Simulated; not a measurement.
How far is PAW off for YCuO₂?

```
Y Cu O
1.0
     1.76533    1.01921    5.67273
    -1.76533    1.01921    5.67273
     0.00000   -2.03843    5.67273
Y Cu O
1 1 2
Direct
  0.50000 0.50000 0.50000
  0.00000 0.00000 0.00000
  0.10644 0.10644 0.10644
  0.89356 0.89356 0.89356
```

Atom numbers follow the list: Y1, Cu2, O3, O4.

The cell is the one relaxed in the Materials Project (mp-6972), not relaxed further here; entries there can be hypothetical.

All numbers are computed: DFT, PBEsol, PAW with the program's default frozen-core files, scalar-relativistic; DFT, PBEsol, all-electron LAPW, scalar-relativistic.

For PAW: a Γ-centred 10×10×10 k mesh, Fermi–Dirac smearing of 0.03 eV, cutoff 420 eV, no spin polarisation; the PAW files were made with PBE, and the program remakes their frozen cores for this functional. LAPW targets a basis error of 1 meV/atom. The runs share mesh, smearing and spin set-up. Plane-wave (PAW) pressures include the program's estimate of the Pulay term.

Stress and pressure are positive in compression.

Levels count from the top of the valence band.

PAW results:

```csv
quantity,PAW
pressure (GPa),-2.25
stress xx (GPa),-1.87
stress zz (GPa),-3.01
band gap (eV),2.608
highest filled level at S0 (eV),-0.079
lowest empty level at S0 (eV),3.580
highest filled level at H0 (eV),-0.075
lowest empty level at H0 (eV),3.652
highest filled level at H2 (eV),-0.075
lowest empty level at H2 (eV),3.652
```

(1) What does LAPW (all electrons) give for the same quantities?

Answers

(1) 
| quantity | LAPW |
| --- | --- |
| pressure (GPa) | -2.21 |
| stress xx (GPa) | -1.85 |
| stress zz (GPa) | -2.95 |
| band gap (eV) | 2.604 |
| highest filled level at S0 (eV) | -0.074 |
| lowest empty level at S0 (eV) | 3.576 |
| highest filled level at H0 (eV) | -0.071 |
| lowest empty level at H0 (eV) | 3.648 |
| highest filled level at H2 (eV) | -0.071 |
| lowest empty level at H2 (eV) | 3.648 |

Time and hardware: of two timed runs behind this (inputs of 4 atoms), the shorter took 40 s of wall time and the longer 3.6 min, on one thread (processor not recorded). The program was a development build.
